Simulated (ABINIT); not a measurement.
The system is Ti2Sn.

```
Sn Ti
1.0
     4.65300    0.00000    0.00000
    -2.32650    4.02962    0.00000
     0.00000    0.00000    5.70000
Sn Ti
2 4
Cartesian
  2.3265 1.3432 4.2750
  0.0000 2.6864 1.4250
  0.0000 0.0000 2.8500
  0.0000 0.0000 0.0000
  2.3265 1.3432 1.4250
  0.0000 2.6864 4.2750
```

Base run:

```yaml
Program: ABINIT 10.8.3 (patched build)
Functional: LDA
Potentials_or_basis: JTH PAW LDA v2.0
Cutoff: 599 eV
k_mesh: 7 × 7 × 5
Occupations: fermi-dirac, width 0.05 eV
Spin: no spin polarisation
```

Its results: pressure -4.1 GPa.

Q: The run is repeated on the same cell with these changes: functional from LDA to PBEsol; potentials or basis from JTH PAW LDA v2.0 to JTH PAW PBE v2.0. What comes out?

A: Pressure -0.3 GPa.

Caveats: the PAW data sets were made with another functional, which shifts forces and pressure a little (some runs).

Wall-clock times with 6 atoms in the input: LDA band structure, 15 min; PBEsol band structure, 16 min. They ran on one thread of Arm Neoverse V2. Each time covers all that its run computed. The hosts were shared with other jobs, which can slow a run.
